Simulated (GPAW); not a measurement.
# Ta (Im-3m) in GPAW: notebook

One crystal, Ta, is run at these levels: PBE+D3(BJ), PBE+D4, PBEsol+D3(BJ), PBEsol+D4; tasks: relaxation of cell and atoms.

Program: GPAW 26.7.0. These are calculated values, not measurements. Logs are shortened: lines on timing, memory, paths and dates and some standing lists are left out, and cuts for length are marked. The log counts tension as positive stress, the text compression.

## 1. Starting point

Symmetry: Im-3m, No. 229, cubic system. The conventional cell has a = 3.303 Å, b = 3.303 Å, c = 3.303 Å, α = 90.00°, β = 90.00°, γ = 90.00°. Ta (site symmetry m-3m) has 8 Ta at 2.86 Å as nearest neighbours.

## 2. Relaxation of cell and atoms, PBE+D3(BJ), target pressure 20 GPa, at which the enthalpy is minimised

run.py

```python
from ase import Atoms
from ase.calculators.mixing import SumCalculator
from ase.filters import FrechetCellFilter
from ase.io import write
from ase.optimize import FIRE
from ase.units import GPa
from dftd3.ase import DFTD3
from gpaw import GPAW, PW

atoms = Atoms(['Ta'],
              cell=[[-1.65128, 1.65128, 1.65128],
                    [1.65128, -1.65128, 1.65128],
                    [1.65128, 1.65128, -1.65128]],
              scaled_positions=[[0.0, 0.0, 0.0]],
              pbc=True)

calc = GPAW(mode=PW(600),
            xc='PBE',
            kpts={'size': (11, 11, 11), 'gamma': True},
            occupations={'name': 'fermi-dirac', 'width': 0.05},
            nbands=15,
            convergence={'density': 1e-05, 'forces': 0.0001},
            maxiter=150,
            txt='gpaw.txt')
atoms.calc = SumCalculator([calc, DFTD3(method='pbe', damping='d3bj')])
opt = FIRE(FrechetCellFilter(atoms, scalar_pressure=20 * GPa), trajectory='relax.traj', logfile='-')
done = opt.run(fmax=0.05, steps=60)
calc.write('gs.gpw')
write('result.traj', atoms)
print('Converged:', done)
print('Cell:', atoms.cell.cellpar().round(4))
print('Volume:', round(atoms.get_volume(), 4))
print(atoms.get_scaled_positions().round(5))
```

Potentials or basis: GPAW PAW data sets (gpaw-data 1.2.1), pw.

Command:

```
$ OMP_NUM_THREADS=1 python run.py
```

gpaw.txt:

```text
__  _  _
 | _ |_)|_||  |
 |__||  | ||/\| - 26.7.0

Input parameters:
  mode=PW(ecut=600.0),
  convergence={'density': 1e-05, 'forces': 0.0001},
  kpts=MonkhorstPack(size=(11, 11, 11), gamma=True),
  maxiter=150,
  nbands=15,
  occupations=Occupations(name='fermi-dirac', width=0.05),
  xc=XC(name='PBE')

Diagonalizing LCAO Hamiltonian
Converting LCAO to pw mode

       Ta

Atoms  # Å, Bohr magnetons
|   | symbol |        x |        y |        z |    initial magnetic moments |
|---|--------|----------|----------|----------|-----------------------------|
| 0 |     Ta | 0.000000 | 0.000000 | 0.000000 | ( 0.0000,  0.0000,  0.0000) |

Unit cell  # Å
| periodic |         x |         y |         z |  lengths |     angles |
|----------|-----------|-----------|-----------|----------|------------|
|      yes | -1.651280 |  1.651280 |  1.651280 | 2.860101 | 109.471221 |
|      yes |  1.651280 | -1.651280 |  1.651280 | 2.860101 | 109.471221 |
|      yes |  1.651280 |  1.651280 | -1.651280 | 2.860101 | 109.471221 |

Number of symmetries: 48
Symmetry operations  # r_c * U_cc + t_c -> r_c
|    | kind |            matrix            |
|----|------|------------------------------|
|  0 |  σ   |  1, 1, 1,  0, 0,-1,  0,-1, 0 |
|  1 |  C4  |  1, 1, 1,  0, 0,-1, -1, 0, 0 |
|  2 |  C2  |  1, 1, 1,  0,-1, 0,  0, 0,-1 |
|  3 |  S6  |  1, 1, 1,  0,-1, 0, -1, 0, 0 |
|  4 |  S6  |  1, 1, 1, -1, 0, 0,  0, 0,-1 |
|  5 |  C4  |  1, 1, 1, -1, 0, 0,  0,-1, 0 |
|  6 |  E   |  1, 0, 0,  0, 1, 0,  0, 0, 1 |
|  7 |  σ   |  1, 0, 0,  0, 1, 0, -1,-1,-1 |
|  8 |  σ   |  1, 0, 0,  0, 0, 1,  0, 1, 0 |
[... 392 lines left out ...]
SCF iterations
|iter     | |      energy | eigst |  dens |force |
|---------|-|-------------|-------|-------|------|
|iter:   1| |   -9.874457 | -0.29 |       |      |
|iter:   2| |   -9.855475 | -3.57 | -1.49 |      |
|iter:   3| |   -9.766493 | -2.34 | -1.52 |      |
|iter:   4| |   -9.770021 | -3.94 | -2.43 |      |
|iter:   5| |   -9.771813c| -5.16 | -2.75 |      |
|iter:   6| |   -9.771815c| -7.22 | -4.11 |      |
|iter:   7| |   -9.771815c| -8.64c| -4.38 |      |
|iter:   8| |   -9.771815c|-10.04c| -5.57c|      |
|iter:   9| |   -9.771815c|-10.30c| -5.99c|-25.02c|

Converged in 9 steps
Energy contributions relative to reference atoms: (reference = -424172.441401)

Energy contributions:
  Kinetic:          18.008020
  Coulomb:         -16.761529
  Zero:             -0.253967
  External:          0.000000
  Xc:              -10.761343
  Entropy:          -0.005993
  Spinorbit:         0.000000
  ----------------------------
  Free energy:      -9.774812
  Extrapolated:     -9.771815
[... 26 lines left out ...]
Stress tensor  # eV/Ang^3
|         x |         y |         z |
|-----------|-----------|-----------|
| -0.137788 | -0.000000 |  0.000000 |
| -0.000000 | -0.137788 |  0.000000 |
|  0.000000 |  0.000000 | -0.137788 |

Forces  # eV/Ang
|        x |       y |       z |
|----------|---------|---------|
| -0.00000 | 0.00000 | 0.00000 |  # Ta   0

Interpolating wave functions to new cell

       Ta

Atoms  # Å, Bohr magnetons
|   | symbol |        x |        y |         z |    initial magnetic moments |
|---|--------|----------|----------|-----------|-----------------------------|
| 0 |     Ta | 0.000000 | 0.000000 | -0.000000 | ( 0.0000,  0.0000,  0.0000) |
[... 708 lines left out ...]
Stress tensor  # eV/Ang^3
|         x |         y |         z |
|-----------|-----------|-----------|
| -0.224113 | -0.000000 |  0.000000 |
| -0.000000 | -0.224113 |  0.000000 |
|  0.000000 |  0.000000 | -0.224113 |

Forces  # eV/Ang
|        x |        y |       z |
|----------|----------|---------|
| -0.00000 | -0.00000 | 0.00000 |  # Ta   0

Interpolating wave functions to new cell

       Ta

Atoms  # Å, Bohr magnetons
|   | symbol |        x |        y |         z |    initial magnetic moments |
|---|--------|----------|----------|-----------|-----------------------------|
| 0 |     Ta | 0.000000 | 0.000000 | -0.000000 | ( 0.0000,  0.0000,  0.0000) |
[... 223 lines left out ...]
Stress tensor  # eV/Ang^3
|         x |         y |         z |
|-----------|-----------|-----------|
| -0.150245 |  0.000000 |  0.000000 |
|  0.000000 | -0.150245 |  0.000000 |
|  0.000000 |  0.000000 | -0.150245 |

Forces  # eV/Ang
|       x |        y |       z |
|---------|----------|---------|
| 0.00000 | -0.00000 | 0.00000 |  # Ta   0

Interpolating wave functions to new cell

       Ta

Atoms  # Å, Bohr magnetons
|   | symbol |        x |        y |         z |    initial magnetic moments |
|---|--------|----------|----------|-----------|-----------------------------|
| 0 |     Ta | 0.000000 | 0.000000 | -0.000000 | ( 0.0000,  0.0000,  0.0000) |
[... 162 lines left out ...]
convergence criteria:
- Maximum integral of absolute [dens]ity change: 1e-05 electrons / valence electron
- Maximum change in the atomic [forces] across last 2 cycles: 0.0001 eV/Ang OR
Maximum error relative to the maximum force is below inf
- Maximum [total energy] change in last 3 cyles: 0.0005 eV / valence electron
- Maximum integral of absolute [eigenst]ate change: 4e-08 eV^2 / valence electron
maximum number of iterations: 150

SCF iterations
|iter     | |      energy | eigst |  dens |force |
|---------|-|-------------|-------|-------|------|
|iter:   1| |   -9.753857 | -4.46 |       |      |
|iter:   2| |   -9.753855 | -7.78c| -3.60 |      |
|iter:   3| |   -9.753841c| -6.61 | -3.64 |      |
|iter:   4| |   -9.753840c| -8.19c| -4.52 |      |
|iter:   5| |   -9.753840c| -7.62c| -4.85 |      |
|iter:   6| |   -9.753840c| -9.34c| -6.22c|      |
|iter:   7| |   -9.753840c|-10.48c| -6.45c|-26.47c|

Converged in 7 steps
Energy contributions relative to reference atoms: (reference = -424172.441401)

Energy contributions:
  Kinetic:          19.011573
  Coulomb:         -17.591018
  Zero:             -0.254334
  External:          0.000000
  Xc:              -10.917019
  Entropy:          -0.006085
  Spinorbit:         0.000000
  ----------------------------
  Free energy:      -9.756882
  Extrapolated:     -9.753840
[... 267 lines left out ...]
Stress tensor  # eV/Ang^3
|         x |         y |         z |
|-----------|-----------|-----------|
| -0.153531 | -0.000000 |  0.000000 |
| -0.000000 | -0.153531 |  0.000000 |
|  0.000000 |  0.000000 | -0.153531 |

Forces  # eV/Ang
|        x |       y |       z |
|----------|---------|---------|
| -0.00000 | 0.00000 | 0.00000 |  # Ta   0

Interpolating wave functions to new cell

       Ta

Atoms  # Å, Bohr magnetons
|   | symbol |        x |        y |         z |    initial magnetic moments |
|---|--------|----------|----------|-----------|-----------------------------|
| 0 |     Ta | 0.000000 | 0.000000 | -0.000000 | ( 0.0000,  0.0000,  0.0000) |
[... 703 lines left out ...]
Stress tensor  # eV/Ang^3
|         x |         y |         z |
|-----------|-----------|-----------|
| -0.165091 |  0.000000 |  0.000000 |
|  0.000000 | -0.165091 |  0.000000 |
|  0.000000 |  0.000000 | -0.165091 |

Forces  # eV/Ang
|        x |        y |       z |
|----------|----------|---------|
| -0.00000 | -0.00000 | 0.00000 |  # Ta   0

Interpolating wave functions to new cell

       Ta

Atoms  # Å, Bohr magnetons
|   | symbol |        x |        y |         z |    initial magnetic moments |
|---|--------|----------|----------|-----------|-----------------------------|
| 0 |     Ta | 0.000000 | 0.000000 | -0.000000 | ( 0.0000,  0.0000,  0.0000) |
[... 221 lines left out ...]
Stress tensor  # eV/Ang^3
|         x |         y |         z |
|-----------|-----------|-----------|
| -0.169959 | -0.000000 |  0.000000 |
| -0.000000 | -0.169959 |  0.000000 |
|  0.000000 |  0.000000 | -0.169959 |

Forces  # eV/Ang
|        x |       y |        z |
|----------|---------|----------|
| -0.00000 | 0.00000 | -0.00000 |  # Ta   0

# Writing to gs.gpw (mode='')
```

Wall time 78 s (1 thread of Arm Neoverse V1, shared host); peak memory 0.22 GiB.

Results:

```yaml
Free_energy: -10.4612 eV
Relaxed_volume: 16.37 Å³/atom
Relaxed_cell: a = 2.770 Å, b = 2.770 Å, c = 2.770 Å, α = 109.47°, β = 109.47°, γ = 109.47°
Space_group_after_relaxing_to_0.05_Å: Im-3m (No. 229)
Energy_change_on_relaxing_the_enthalpy_is_what_falls: +74.4 meV/atom
Ionic_steps: 12
Pressure_after_relaxing: 19.9 GPa
Band_gap_on_the_k_mesh: none (metal or under the smearing width)
Dispersion_energy_per_atom: -0.731 eV
```

Step by step:
```tsv
step	energy change (eV)	largest force (eV/Å)	pressure (GPa)	volume (Å³)
1	0.0000	0.0000	-3.25	18.01
2	0.0431	0.0000	14.97	16.65
3	0.3163	0.0000	45.36	15.16
4	0.2438	0.0000	38.79	15.43
5	0.1402	0.0000	28.16	15.93
6	0.0545	0.0000	16.87	16.54
7	0.0555	0.0000	17.04	16.53
8	0.0576	0.0000	17.37	16.51
9	0.0607	0.0000	17.85	16.48
10	0.0646	0.0000	18.45	16.45
11	0.0693	0.0000	19.14	16.41
12	0.0744	0.0000	19.88	16.36
```

Final structure:
```yaml
crystal:
  lattice:
    - [-1.59938, 1.59938, 1.59938]
    - [1.59938, -1.59938, 1.59938]
    - [1.59938, 1.59938, -1.59938]
  atoms:
    - { symbol: Ta, position: [0.00000, 0.00000, 0.00000] }
```

Levels at points of the mesh, in eV from the Fermi level:
| k point | band 4 | band 5 | band 6 | band 7 | band 8 | band 9 |
| --- | --- | --- | --- | --- | --- | --- |
| (0.00, 0.00, 0.00) | -32.72 | -8.20 | 0.74 | 0.74 | 0.74 | 4.32 |

Caveat: the real-space grid changes only in steps as the cell moves; pairwise dispersion overbinds metals, which lowers pressure and volume. Spin-orbit coupling is left out, which matters for the levels of Ta.

## 3. Relaxation of cell and atoms, PBE+D4

run.py

```python
from ase.calculators.mixing import SumCalculator
from ase.filters import FrechetCellFilter
from ase.io import read, write
from ase.optimize import BFGS
from dftd4.ase import DFTD4
from gpaw import GPAW, PW

atoms = read('Ta.xyz')

calc = GPAW(mode=PW(600),
            xc='PBE',
            kpts={'size': (11, 11, 11), 'gamma': True},
            occupations={'name': 'fermi-dirac', 'width': 0.05},
            nbands=15,
            convergence={'density': 1e-05, 'forces': 0.0001},
            maxiter=150,
            txt='gpaw.txt')
atoms.calc = SumCalculator([calc, DFTD4(method='pbe')])
opt = BFGS(FrechetCellFilter(atoms), trajectory='relax.traj', logfile='-')
done = opt.run(fmax=0.02, steps=60)
calc.write('gs.gpw')
write('result.traj', atoms)
print('Converged:', done)
print('Cell:', atoms.cell.cellpar().round(4))
print('Volume:', round(atoms.get_volume(), 4))
print(atoms.get_scaled_positions().round(5))
```

Ta.xyz

```xyz
1
Lattice="-1.6512800000 1.6512800000 1.6512800000 1.6512800000 -1.6512800000 1.6512800000 1.6512800000 1.6512800000 -1.6512800000" Properties=species:S:1:pos:R:3 pbc="T T T"
Ta     0.0000000000      0.0000000000      0.0000000000
```

Potentials or basis: GPAW PAW data sets (gpaw-data 1.2.1), pw.

Command:

```
$ OMP_NUM_THREADS=1 python run.py
```

Run time: 14 s. Hardware: 1 thread of Arm Neoverse V1, shared host; peak memory 0.14 GiB.

The run converged. Its results:

| Item | Value |
| --- | --- |
| Free energy | -10.1944 eV |
| Pressure after relaxing | 0.1 GPa |
| Band gap on the k mesh | none (metal or under the smearing width) |
| Dispersion energy per atom | -0.319 eV |

Final structure:
```yaml
crystal:
  lattice:
    - [-1.65128, 1.65128, 1.65128]
    - [1.65128, -1.65128, 1.65128]
    - [1.65128, 1.65128, -1.65128]
  atoms:
    - { symbol: Ta, position: [0.00000, 0.00000, 0.00000] }
```

Levels at points of the mesh, in eV from the Fermi level:
| k point | band 2 | band 3 | band 4 | band 5 | band 6 | band 7 | band 8 | band 9 | band 10 | band 11 |
| --- | --- | --- | --- | --- | --- | --- | --- | --- | --- | --- |
| (0.00, 0.00, 0.00) | -33.10 | -33.10 | -33.10 | -7.86 | 0.75 | 0.75 | 0.75 | 3.99 | 3.99 | 14.86 |

Caveat: the relaxation stopped at its first step, so nothing moved; the real-space grid changes only in steps as the cell moves; pairwise dispersion overbinds metals, which lowers pressure and volume. Spin-orbit coupling is left out, which matters for the levels of Ta.

## 4. Relaxation of cell and atoms, PBEsol+D3(BJ)

run.py

```python
from ase.calculators.mixing import SumCalculator
from ase.filters import FrechetCellFilter
from ase.io import read, write
from ase.optimize import FIRE
from dftd3.ase import DFTD3
from gpaw import GPAW, PW, setup_paths

setup_paths.insert(0, '.')

atoms = read('Ta.xyz')

calc = GPAW(mode=PW(600),
            xc='PBEsol',
            kpts={'size': (11, 11, 11), 'gamma': True},
            occupations={'name': 'fermi-dirac', 'width': 0.05},
            nbands=15,
            convergence={'density': 1e-05, 'forces': 0.0001},
            maxiter=150,
            txt='gpaw.txt')
atoms.calc = SumCalculator([calc, DFTD3(method='pbesol', damping='d3bj')])
opt = FIRE(FrechetCellFilter(atoms), trajectory='relax.traj', logfile='-')
done = opt.run(fmax=0.02, steps=60)
calc.write('gs.gpw')
write('result.traj', atoms)
print('Converged:', done)
print('Cell:', atoms.cell.cellpar().round(4))
print('Volume:', round(atoms.get_volume(), 4))
print(atoms.get_scaled_positions().round(5))
```

Ta.xyz is that of step 3.

Potentials or basis: PAW data sets generated in the run's folder for this functional, pw.

Command:

```
$ gpaw-setup -f PBEsol Ta
$ OMP_NUM_THREADS=1 python run.py
```

Run time: 92 s. Hardware: 1 thread of Arm Neoverse V1, shared host; peak memory 0.21 GiB.

Results (log left out):

```
Free energy                            : -11.3604 eV
Relaxed volume                         : 17.10 Å³/atom
Relaxed cell                           : a = 2.811 Å, b = 2.811 Å, c = 2.811 Å, α = 109.47°, β = 109.47°, γ = 109.47°
Space group after relaxing (to 0.05 Å) : Im-3m (No. 229)
Energy gained by relaxing              : 32.1 meV/atom
Ionic steps                            : 14
Pressure after relaxing                : 0.1 GPa
Band gap on the k mesh                 : none (metal or under the smearing width)
Dispersion energy per atom             : -0.766 eV
```

Step by step:
| step | energy change (eV) | largest force (eV/Å) | pressure (GPa) | volume (Å³) |
| --- | --- | --- | --- | --- |
| 1 | 0.0000 | 0.0000 | -10.52 | 18.01 |
| 2 | -0.0288 | 0.0000 | -3.55 | 17.38 |
| 3 | -0.0200 | 0.0000 | 7.59 | 16.58 |
| 4 | -0.0242 | 0.0000 | 6.07 | 16.68 |
| 5 | -0.0295 | 0.0000 | 3.43 | 16.86 |
| 6 | -0.0321 | 0.0000 | 0.26 | 17.09 |
| 7 | -0.0301 | 0.0000 | -2.77 | 17.32 |
| 8 | -0.0303 | 0.0000 | -2.65 | 17.31 |
| 9 | -0.0306 | 0.0000 | -2.41 | 17.29 |
| 10 | -0.0310 | 0.0000 | -2.06 | 17.26 |
| 11 | -0.0314 | 0.0000 | -1.62 | 17.23 |
| 12 | -0.0318 | 0.0000 | -1.10 | 17.19 |
| 13 | -0.0320 | 0.0000 | -0.52 | 17.14 |
| 14 | -0.0321 | 0.0000 | 0.08 | 17.10 |

Final structure:
```
CELL_PARAMETERS angstrom
-1.62295 1.62295 1.62295
1.62295 -1.62295 1.62295
1.62295 1.62295 -1.62295
ATOMIC_POSITIONS crystal
Ta 0.00000 0.00000 0.00000
```

Levels at points of the mesh, in eV from the Fermi level:
```tsv
k point	band 4	band 5	band 6	band 7	band 8	band 9
(0.00, 0.00, 0.00)	-32.86	-8.06	0.73	0.73	0.73	4.15
```

Caveat: the real-space grid changes only in steps as the cell moves; pairwise dispersion overbinds metals, which lowers pressure and volume. The run has no spin-orbit coupling, so splittings on Ta are missing.

## 5. Relaxation of cell and atoms, PBEsol+D4

Changes to run.py since step 4:

```diff
@@ -3,4 +3,4 @@
 from ase.io import read, write
-from ase.optimize import FIRE
-from dftd3.ase import DFTD3
+from ase.optimize import BFGS
+from dftd4.ase import DFTD4
 from gpaw import GPAW, PW, setup_paths
@@ -9,3 +9,3 @@
 
-atoms = read('Ta.xyz')
+atoms = read('POSCAR')
 
@@ -19,5 +19,5 @@
             txt='gpaw.txt')
-atoms.calc = SumCalculator([calc, DFTD3(method='pbesol', damping='d3bj')])
-opt = FIRE(FrechetCellFilter(atoms), trajectory='relax.traj', logfile='-')
-done = opt.run(fmax=0.02, steps=60)
+atoms.calc = SumCalculator([calc, DFTD4(method='pbesol')])
+opt = BFGS(FrechetCellFilter(atoms), trajectory='relax.traj', logfile='-')
+done = opt.run(fmax=0.01, steps=100)
 calc.write('gs.gpw')
```

POSCAR

```
Ta
1.0
   -1.6512800000      1.6512800000      1.6512800000
    1.6512800000     -1.6512800000      1.6512800000
    1.6512800000      1.6512800000     -1.6512800000
Ta
1
Direct
    0.0000000000      0.0000000000      0.0000000000
```

Command:

```
$ gpaw-setup -f PBEsol Ta
$ OMP_NUM_THREADS=1 python run.py
```

It took 39 s on 1 thread of Arm Neoverse V1, shared host; peak memory 0.17 GiB.

Results (log left out):

| Quantity | Value |
| --- | --- |
| Free energy | -10.7967 eV |
| Relaxed volume | 17.52 Å³/atom |
| Relaxed cell | a = 2.834 Å, b = 2.834 Å, c = 2.834 Å, α = 109.47°, β = 109.47°, γ = 109.47° |
| Space group after relaxing (to 0.05 Å) | Im-3m (No. 229) |
| Energy gained by relaxing | 9.4 meV/atom |
| Ionic steps | 3 |
| Pressure after relaxing | 0.0 GPa |
| Band gap on the k mesh | none (metal or under the smearing width) |
| Dispersion energy per atom | -0.191 eV |

The path:
```tsv
step	energy change (eV)	largest force (eV/Å)	pressure (GPa)	volume (Å³)
1	0.0000	0.0000	-5.61	18.01
2	-0.0094	0.0000	-0.13	17.53
3	-0.0094	0.0000	0.00	17.52
```

Final structure:
```cif
data_structure
_symmetry_space_group_name_H-M 'P 1'
_symmetry_Int_Tables_number 1
_cell_length_a 2.8339
_cell_length_b 2.8339
_cell_length_c 2.8339
_cell_angle_alpha 109.471
_cell_angle_beta 109.471
_cell_angle_gamma 109.471
_cell_volume 17.52
loop_
_atom_site_label
_atom_site_type_symbol
_atom_site_fract_x
_atom_site_fract_y
_atom_site_fract_z
_atom_site_occupancy
Ta1 Ta 0.00000 0.00000 0.00000 1
```

Levels at points of the mesh, in eV from the Fermi level:
```tsv
k point	band 4	band 5	band 6	band 7	band 8	band 9
(0.00, 0.00, 0.00)	-32.96	-7.97	0.73	0.73	0.73	4.06
```

Caveat: the real-space grid changes only in steps as the cell moves; pairwise dispersion overbinds metals, which lowers pressure and volume. The run has no spin-orbit coupling, so splittings on Ta are missing.

## 6. Overview

```csv
level,potentials or basis,cell,optimizer,fmax,max steps,target pressure,gap on the mesh (eV),pressure (GPa),relaxed volume (Å³/atom)
PBE+D3(BJ),"GPAW PAW data sets (gpaw-data 1.2.1), pw",relaxed to 20 GPa,FIRE,0.05 eV/Å,60,20 GPa,none,19.9,-
PBE+D4,"GPAW PAW data sets (gpaw-data 1.2.1), pw",relaxed,BFGS,0.02 eV/Å,60,-,none,0.1,-
PBEsol+D3(BJ),"PAW data sets generated in the run's folder for this functional, pw",relaxed,FIRE,0.02 eV/Å,60,-,none,0.1,17.10
PBEsol+D4,"PAW data sets generated in the run's folder for this functional, pw",relaxed,BFGS,0.01 eV/Å,100,-,none,0.0,17.52
```

Alike in all rows: task relaxation of cell and atoms; no spin polarisation; k mesh 11 × 11 × 11; cutoff (eV) 600; smearing fermi-dirac 0.05 eV.

Caveats: the real-space grid changes only in steps as the cell moves; pairwise dispersion overbinds metals, which lowers pressure and volume; the relaxation stopped at its first step, so nothing moved (some runs).

Total energies depend on the potentials used, so only differences within one code and one set of settings carry meaning.
